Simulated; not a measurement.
**HgS: which structure is lowest**

Which of 2 starting structures gives the lowest energy for HgS? Each is relaxed alike.

Program: an electronic-structure code. Level of theory: DFT PBE, scalar-relativistic, plane waves, PAW. These are calculated values, not measurements.

### Step 1. Starting point

The structure is cubic, space group F-43m (No. 216). The conventional cell has a = 5.939 Å, b = 5.939 Å, c = 5.939 Å, α = 90.00°, β = 90.00°, γ = 90.00°. Hg (site symmetry -43m) is surrounded by 4 S at 2.57 Å. S (site symmetry -43m) is surrounded by 4 Hg at 2.57 Å.

Coordinates:

```cif
data_structure
_symmetry_space_group_name_H-M 'F-43m'
_symmetry_Int_Tables_number 216
_cell_length_a 5.9393
_cell_length_b 5.9393
_cell_length_c 5.9393
_cell_angle_alpha 90.000
_cell_angle_beta 90.000
_cell_angle_gamma 90.000
_cell_volume 209.51
loop_
_atom_site_label
_atom_site_type_symbol
_atom_site_symmetry_multiplicity
_atom_site_Wyckoff_symbol
_atom_site_fract_x
_atom_site_fract_y
_atom_site_fract_z
_atom_site_occupancy
Hg1 Hg 4 a 0.00000 0.00000 0.00000 1
S1 S 4 d 0.25000 0.25000 0.75000 1
```

This is candidate A: structure listed in a database for this formula (F-43m, No. 216).

### Step 2. Probe: one point at the start (candidate A)

The input, input.yaml:

```yaml
crystal:
  lattice:
    - [0.0, 2.9696625333, 2.9696625333]
    - [2.9696625333, 0.0, 2.9696625333]
    - [2.9696625333, 2.9696625333, 0.0]
  atoms:
    - { symbol: Hg, position: [0.0, 0.0, 0.0] }
    - { symbol: S, position: [0.25, 0.25, 0.25] }
basis:
  ecutwfc: 420
kpoints:
  mp_grid: { grid: [6, 6, 6] }
hamiltonian:
  xc: pbe
scf:
  occupations: { method: gaussian, width: 0.1 }
  lower_state_search: "off"
output:
  forces: true
  stress: true
  eigenvalues: true
```

Command:

```console
$ dft run input.yaml --threads 1 --pin off --max-ram 2560MiB --backend cpu --events-out ev --progress --plain --runs-dir out
```

Output, shortened:

```text
Warning: RAYON_NUM_THREADS=1 ignored (pool sized by the plan → 1); use --threads N
[...]
Pseudopotentials: kind: paw
Pseudopotential: Hg, paw, valence charge 20, recommended cutoff 420 eV (normal), Hg.paw
Pseudopotential: S, paw, valence charge 6, recommended cutoff 420 eV (normal), S.paw
Functional definition: PBE
[...]
Crystal: 2 atoms, lattice volume = 52.378 Å³
Basis set: ecut = 420 eV, 965 PW (Γ), exchange–correlation on 60×60×60 points (8 copies of the dense FFT grid, shifted against one another)
Bands: 17, of which v1, the nominal top of the filled ones, is band 13 counted from 1 (12 counted from 0)
Symmetry: 24 space group operations
Space group: F-43m (ITA 216), of the structure as read, at distance tolerance 3.7e-5 Å
[...]
SCF converged after 6 iterations
Free energy (F): -14715.800185 eV
[...]
E sigma→0 (E₀):  -14715.799826 eV
Entropy (-TS):   -0.000717 eV (-0.359 meV/atom)
Fermi energy:    7.645210 eV
[...]
--- Forces (eV/Å), atoms counted from 1 ---
  atom   1  Hg     0.00000000    -0.00000000     0.00000000
  atom   2  S     -0.00000000     0.00000000    -0.00000000
[...]
--- Stress (GPa, compression-positive) ---
        1.446438      -0.000000      -0.000000
       -0.000000       1.446438       0.000000
       -0.000000       0.000000       1.446438
  P = ⅓ Tr σ = 1.4464 GPa (14.464 kbar)
--- Band table (eV; the first three rows and the last of 16) ---
  k-point 0: bands = ["-106.4337", "-54.9079", "-54.9079", "-54.9079", "-5.3341", "0.7880", "0.7880", "0.7880", "1.6115", "1.6115", "7.1136", "7.6147", "7.6147", "7.6147", "13.6826", "13.6826", "13.6826"]
[...]
```

Wall time 1.2 s (1 thread of Intel Xeon Platinum 8375C at 2.90GHz (Ice Lake), shared host); peak memory 0.35 GiB.

From the probe: pressure 1.4 GPa, largest force 0.00 eV/Å, gap on this mesh none (metal). By this gap the next run takes a mesh of 16×16×16.

### Step 3. Relaxing cell and atoms (candidate A)

Edit input.yaml of step 2 so:

```diff
@@ -11,3 +11,3 @@
 kpoints:
-  mp_grid: { grid: [6, 6, 6] }
+  mp_grid: { grid: [16, 16, 16] }
 hamiltonian:
@@ -16,3 +16,2 @@
   occupations: { method: gaussian, width: 0.1 }
-  lower_state_search: "off"
 output:
@@ -21 +20,6 @@
   eigenvalues: true
+relax:
+  adjacent_minimum: "off"
+  f_tol: 0.01
+  max_steps: 80
+  cell: { stress_tol: 0.05 }
```

Command:

```console
$ dft run input.yaml --threads 1 --pin off --max-ram 2560MiB --backend cpu --events-out ev --progress --plain --runs-dir out
```

Output:

```text
Warning: RAYON_NUM_THREADS=1 ignored (pool sized by the plan → 1); use --threads N
Engine: dft, x86_64-unknown-linux-gnu
[... 4 set-up lines as earlier in the session ...]
  parameter kappa = 0.804
  parameter beta = 0.06672455060314922
  exchange = pbe_x(kappa = kappa, mu = beta*pi^2/3)
  correlation = pbe_c(beta = beta)
Crystal: 2 atoms, lattice volume = 52.378 Å³
Basis set: ecut = 420 eV, 965 PW (Γ), exchange–correlation on 60×60×60 points (8 copies of the dense FFT grid, shifted against one another)
Bands: 17, of which v1, the nominal top of the filled ones, is band 13 counted from 1 (12 counted from 0)
[... 2 set-up lines as earlier in the session ...]
k-points: 145 of 4096 (time reversal used)
Non-local potential: Hg, projectors of the file, l = 0: 3, l = 1: 2, l = 2: 2, l = 3: 1
Non-local potential: S, projectors of the file, l = 0: 2, l = 1: 2, l = 2: 2
PAW form: soft (Blöchl's): semilocal exchange-correlation on the pseudo side does not see the compensation charge
PAW one-centre angular grid: Hg, 590 points (default); XC on 64 Gauss nodes
PAW one-centre angular grid: S, 110 points (default); XC on 64 Gauss nodes
Initial density: superposition of atomic densities (neutral atoms: chi_scale 0, normalization atom), corrected by the library's trained network
Initial wavefunctions: pseudopotential atomic-orbital guess
Functional: x = pbe(κ = 0.804, μ = 0.2195149727645171), c = pbe(β = 0.06672455060314922)
SCF iter   1: F=—  HF=-14715.804439 eV  |F-HF|=—  |Δ(HF+E_count)|=         —  Δρ=1.01e-3  dr2=7.45e-4  ethr=1.77e-3  ⟨swp⟩=5.2  Hψ=12073  notcnv=0
preconditioner: auto → none  [insulator: Δε(μ)=0.325 eV  Ē_g=11.274 eV  σ=0.100 eV  W_gap=0.91  n_scr=14 (ndim 8)  ℏωp=21.8 eV  f_vac=0.140  D(μ)=0.02/eV (n_scr^D=0)  ε∞_Penn≈4.7]
SCF iter   2: F=—  HF=-14715.805064 eV  |F-HF|=—  |Δ(HF+E_count)|=   6.25e-4  Δρ=4.97e-4  dr2=1.10e-4  ethr=2.87e-6  ⟨swp⟩=2.6  Hψ=5891  notcnv=0
SCF iter   3: F=—  HF=-14715.805075 eV  |F-HF|=—  |Δ(HF+E_count)|=   1.10e-5  Δρ=2.00e-4  dr2=1.16e-5  ethr=4.25e-7  ⟨swp⟩=2.0  Hψ=3586  notcnv=0
SCF iter   4: F=—  HF=-14715.805098 eV  |F-HF|=—  |Δ(HF+E_count)|=   2.23e-5  Δρ=5.52e-5  dr2=8.83e-7  ethr=4.44e-8  ⟨swp⟩=2.0  Hψ=3608  notcnv=0
iter 5 did not close the SCF: its close was put off for the readings that it lacked (scf_convergence_deferred on its scf_iter line)
SCF iter   5: F=-14715.805100 eV  HF=-14715.805100 eV  |F-HF|=4.98e-8  |Δ(HF+E_count)|=   2.43e-6  Δρ=7.47e-6  dr2=1.75e-8  ethr=3.40e-9  ⟨swp⟩=2.0  Hψ=3771  notcnv=0
SCF iter   6: F=-14715.805100 eV  HF=-14715.805100 eV  |F-HF|=5.29e-10  |Δ(HF+E_count)|=   5.77e-8  Δρ=5.20e-7  dr2=1.09e-10  ethr=6.73e-11  ⟨swp⟩=2.0  Hψ=8715  notcnv=0
SCF 1 converged in 6 iterations: F = -14715.805100 eV  dr2 = 1.09e-10
relax step   1: F+E_penalty+E_count = -14715.80510013 eV  Δ(F+E_penalty+E_count) = +0.000e0 eV  max|allowed force component| = 1.827e-16 eV/Å  Δτ_max = 0.0000 Å  P = +1.408 GPa  Ω = 52.378 Å³  (6 SCF iters, dr2 threshold 1.00e-7 eV, accepted)
Crystal: 2 atoms, lattice volume = 53.808 Å³
Basis set: ecut = 420 eV, 1067 PW (Γ), exchange–correlation on 60×60×60 points (8 copies of the dense FFT grid, shifted against one another)
Initial density: handed on by an earlier stage of this run
Initial wavefunctions: those handed on with the density
iter 1 solved again at ethr=2.17e-6 eV; its pass at ethr=3.10e-3 eV (dr2=5.64e-4 eV) is discarded
SCF iter   1: F=—  HF=-14715.810983 eV  |F-HF|=—  |Δ(HF+E_count)|=         —  Δρ=9.64e-4  dr2=6.82e-4  ethr=2.17e-6  ⟨swp⟩=2.0  Hψ=14515  notcnv=0
preconditioner: auto → none  [insulator: Δε(μ)=0.310 eV  Ē_g=11.151 eV  σ=0.100 eV  W_gap=0.92  n_scr=14 (ndim 8)  ℏωp=21.5 eV  f_vac=0.148  D(μ)=0.02/eV (n_scr^D=0)  ε∞_Penn≈4.7]
SCF iter   2: F=—  HF=-14715.810838 eV  |F-HF|=—  |Δ(HF+E_count)|=   1.45e-4  Δρ=4.16e-4  dr2=1.23e-4  ethr=2.17e-6  ⟨swp⟩=2.0  Hψ=3771  notcnv=0
SCF iter   3: F=—  HF=-14715.810806 eV  |F-HF|=—  |Δ(HF+E_count)|=   3.20e-5  Δρ=1.76e-4  dr2=9.51e-6  ethr=4.72e-7  ⟨swp⟩=2.0  Hψ=3353  notcnv=0
SCF iter   4: F=—  HF=-14715.810809 eV  |F-HF|=—  |Δ(HF+E_count)|=   3.37e-6  Δρ=2.33e-5  dr2=2.44e-7  ethr=3.66e-8  ⟨swp⟩=2.6  Hψ=3971  notcnv=0
SCF iter   5: F=-14715.810810 eV  HF=-14715.810809 eV  |F-HF|=1.72e-8  |Δ(HF+E_count)|=   7.22e-8  Δρ=6.42e-6  dr2=1.16e-8  ethr=7.69e-10  ⟨swp⟩=5.0  Hψ=10668  notcnv=0
SCF 2 converged in 5 iterations: F = -14715.810810 eV  dr2 = 1.16e-8
relax step   2: F+E_penalty+E_count = -14715.81080951 eV  Δ(F+E_penalty+E_count) = -5.709e-3 eV  max|allowed force component| = 4.742e-17 eV/Å  Δτ_max = 0.0000 Å  P = -0.032 GPa  Ω = 53.808 Å³  energy of the carried Pulay correction = -2.615e-4 eV  (5 SCF iters, dr2 threshold 2.00e-7 eV, accepted)
Initial wavefunctions: pseudopotential atomic-orbital guess (no wavefunctions were taken with the density)
iter 1 solved again at ethr=1.73e-7 eV; its pass at ethr=3.10e-3 eV (dr2=4.50e-5 eV) is discarded
SCF iter   1: F=—  HF=-14715.809916 eV  |F-HF|=—  |Δ(HF+E_count)|=         —  Δρ=2.56e-4  dr2=1.04e-6  ethr=1.73e-7  ⟨swp⟩=3.0  Hψ=18630  notcnv=0
preconditioner: auto → none  [insulator: Δε(μ)=0.312 eV  Ē_g=11.142 eV  σ=0.100 eV  W_gap=0.92  n_scr=14 (ndim 8)  ℏωp=21.5 eV  f_vac=0.146  D(μ)=0.02/eV (n_scr^D=0)  ε∞_Penn≈4.7]
SCF iter   2: F=—  HF=-14715.810780 eV  |F-HF|=—  |Δ(HF+E_count)|=   8.64e-4  Δρ=1.27e-4  dr2=2.56e-7  ethr=4.00e-9  ⟨swp⟩=2.0  Hψ=3695  notcnv=0
SCF iter   3: F=—  HF=-14715.811054 eV  |F-HF|=—  |Δ(HF+E_count)|=   2.74e-4  Δρ=2.27e-5  dr2=8.27e-8  ethr=9.86e-10  ⟨swp⟩=2.0  Hψ=3774  notcnv=0
SCF iter   4: F=—  HF=-14715.811061 eV  |F-HF|=—  |Δ(HF+E_count)|=   7.13e-6  Δρ=5.04e-6  dr2=2.60e-9  ethr=3.18e-10  ⟨swp⟩=2.4  Hψ=3621  notcnv=0
SCF iter   5: F=—  HF=-14715.811062 eV  |F-HF|=—  |Δ(HF+E_count)|=   3.21e-7  Δρ=1.35e-6  dr2=4.29e-10  ethr=9.98e-12  ⟨swp⟩=2.0  Hψ=4241  notcnv=0
SCF iter   6: F=—  HF=-14715.811062 eV  |F-HF|=—  |Δ(HF+E_count)|=   2.30e-8  Δρ=1.86e-7  dr2=2.76e-11  ethr=1.65e-12  ⟨swp⟩=2.0  Hψ=3621  notcnv=0
SCF iter   7: F=-14715.811062 eV  HF=-14715.811062 eV  |F-HF|=1.09e-11  |Δ(HF+E_count)|=  1.55e-10  Δρ=5.54e-8  dr2=2.52e-12  ethr=1.00e-12  ⟨swp⟩=6.0  Hψ=10339  notcnv=0
SCF 3 converged in 7 iterations: F = -14715.811062 eV  dr2 = 2.52e-12
relax step   3: F+E_penalty+E_count = -14715.81106171 eV  Δ(F+E_penalty+E_count) = -2.522e-4 eV  max|allowed force component| = 2.776e-17 eV/Å  Δτ_max = 0.0000 Å  P = -0.035 GPa  Ω = 53.808 Å³  stress off target by 3.52e-2 GPa  SCF on the basis re-selected at this cell (its energy is not comparable with the rows above)  (7 SCF iters)
basis re-selected at this cell: Δ(F+E_penalty+E_count) = -2.522e-4 eV, ΔP = -0.003 GPa vs the last step (what re-selecting the basis moved, of the pressure what is left beyond the Pulay correction that the steps carried, after the strain that the cell walked since its last selection, with what the two solves' SCF thresholds leave and, on support functions, any second-order correction that the steps lacked; it is no measure of the basis error at this ecutwfc). This SCF's stress stands 3.52e-2 GPa from its target on what of the cell is left free (relax.cell.stress_tol is 5.00e-2 GPa) and its largest allowed force component is 2.78e-17 eV/Å (relax.f_tol is 1.00e-2 eV/Å): within both
SCF converged after 7 iterations
Free energy (F): -14715.811062 eV
Harris-Foulkes:  -14715.811062 eV  (|F-HF|=1.09e-11)
Internal energy: -14715.810981 eV  (E = F + TS)
E sigma→0 (E₀):  -14715.811021 eV
Entropy (-TS):   -0.000080 eV (-0.040 meV/atom)
Fermi energy:    7.294563 eV
--- Per-component energies (eV) ---
  E_band       = -514.894678
  E_kinetic    = 707.940492
  E_local      = -3532.700418  (includes V_loc(G=0)·N_el)
  E_nonlocal   = 101.778595
  E_hartree    = 1500.506125
  E_xc         = -316.176727
  E_vxc        = -347.924005  (∫ρ·V_xc dr)
  E_paw        = -10544.344034  (= ΣΔE_a)
  E_vpaw       = -445.002450  (= ΣTr[D̂ρ^β])
  E_aug_tail   = 0.000932  (compensation charges beyond the density's cutoff)
  E_ewald      = -2632.815946
  E_smearing   = -0.000080  (= −TS)
  E_closure    = 0.000000  (closes the sum)
  Σ components = -14715.811062   (vs F -14715.811062, Δ=0.00e0)
--- Forces (eV/Å), atoms counted from 1 ---
  atom   1  Hg     0.00000000     0.00000000    -0.00000000
  atom   2  S     -0.00000000     0.00000000    -0.00000000
  max |Σ_I F_I| component: 9.62e-17 eV/Å
--- Stress (GPa, compression-positive) ---
       -0.035232      -0.000000      -0.000000
       -0.000000      -0.035232      -0.000000
       -0.000000       0.000000      -0.035232
  P = ⅓ Tr σ = -0.0352 GPa (-0.352 kbar)
--- Band table (eV; the first three rows and the last of 145) ---
  k-point 0: bands = ["-106.7587", "-55.2321", "-55.2321", "-55.2321", "-5.5631", "0.5255", "0.5255", "0.5255", "1.2976", "1.2976", "6.6610", "7.1959", "7.1959", "7.1959", "13.3008", "13.3008", "13.3008"]
  k-point 1: bands = ["-106.7587", "-55.2321", "-55.2321", "-55.2321", "-5.5462", "0.5322", "0.5340", "0.5340", "1.2969", "1.2969", "6.2984", "7.1613", "7.1613", "7.5081", "13.1613", "13.3514", "13.3514"]
  k-point 2: bands = ["-106.7587", "-55.2322", "-55.2321", "-55.2321", "-5.4978", "0.5562", "0.5577", "0.5577", "1.2957", "1.2957", "5.7126", "7.0643", "7.0643", "7.9344", "12.9008", "13.4876", "13.4876"]
  k-point 144: bands = ["-106.7587", "-55.2325", "-55.2325", "-55.2323", "-4.9463", "0.8347", "0.9407", "1.2208", "1.2469", "1.9391", "2.4344", "4.7559", "5.1227", "10.8075", "12.5566", "13.8892", "15.1427"]
--- Relaxed structure (2 steps of the walk, 2 accepted, 1 SCFs on fresh bases) ---
  F+E_penalty+E_count = -14715.81106171 eV   max|allowed force component| = 2.776e-17 eV/Å   (the final SCF, on the basis selected at the relaxed cell)
  cell:  # Å, volume = 53.8080 Å³
    - [-3.0572232197373543e-34, 2.9964411184629043, 2.9964411184629043]
    - [2.9964411184629043, 4.891557151579767e-33, 2.9964411184629043]
    - [2.9964411184629043, 2.9964411184629043, 4.585834829606032e-33]
  atoms:
    - { symbol: Hg, position: [-6.2691711893118755e-34, 7.998597724294462e-34, 7.566241090548815e-34] }
    - { symbol: S, position: [0.25, 0.25, 0.25] }
```

Run time: 46 s. Hardware: 1 thread of Intel Xeon Platinum 8375C at 2.90GHz (Ice Lake), shared host; peak memory 0.5 GiB.

The steps of the relaxation:

```
step  energy from step 1 (eV/cell)  largest force component (eV/Å)  pressure (GPa)  volume (Å³)
   1                        0.0000                          0.0000            1.41        52.38
   2                       -0.0057                          0.0000           -0.03        53.81
   3                       -0.0060                          0.0000           -0.04        53.81
```

Step 1 is the start. Step 3 repeats the geometry before it on a plane-wave basis chosen anew for that cell, so its energy need not be comparable with the rows above.

Lengths and angles in the start's conventional setting:

|  | before | after | change |
| --- | --- | --- | --- |
| a (Å) | 5.939 | 5.993 | +0.9 % |
| b (Å) | 5.939 | 5.993 | +0.9 % |
| c (Å) | 5.939 | 5.993 | +0.9 % |
| volume (Å³/atom) | 26.19 | 26.90 | +2.7 % |
| shortest distance (Å) | 2.572 | 2.595 | +0.9 % |
| space group (0.01 Å) | F-43m | F-43m | same |

Forces and stress were held to the start's 24 operations: a distortion of lower symmetry was not tested.

### Step 4. Candidate B: structure listed in a database for this formula (P3_221, No. 154)

Symmetry: P3_221, No. 154, trigonal system. The conventional cell has a = 4.431 Å, b = 4.431 Å, c = 9.746 Å, α = 90.00°, β = 90.00°, γ = 120.00°. Hg (site symmetry 2) is surrounded by 2 S at 2.39 Å. S (site symmetry 2) is surrounded by 2 Hg at 2.39 Å.

```
Hg S
1.0
     4.43071    0.00000    0.00000
    -2.21535    3.83711    0.00000
     0.00000    0.00000    9.74559
Hg S
3 3
Direct
  0.24155 0.00000 0.66667
  0.75845 0.75845 0.00000
  0.00000 0.24155 0.33333
  0.54349 0.00000 0.16667
  0.45651 0.45651 0.50000
  0.00000 0.54349 0.83333
```

(Continued in part 2 of 4.)
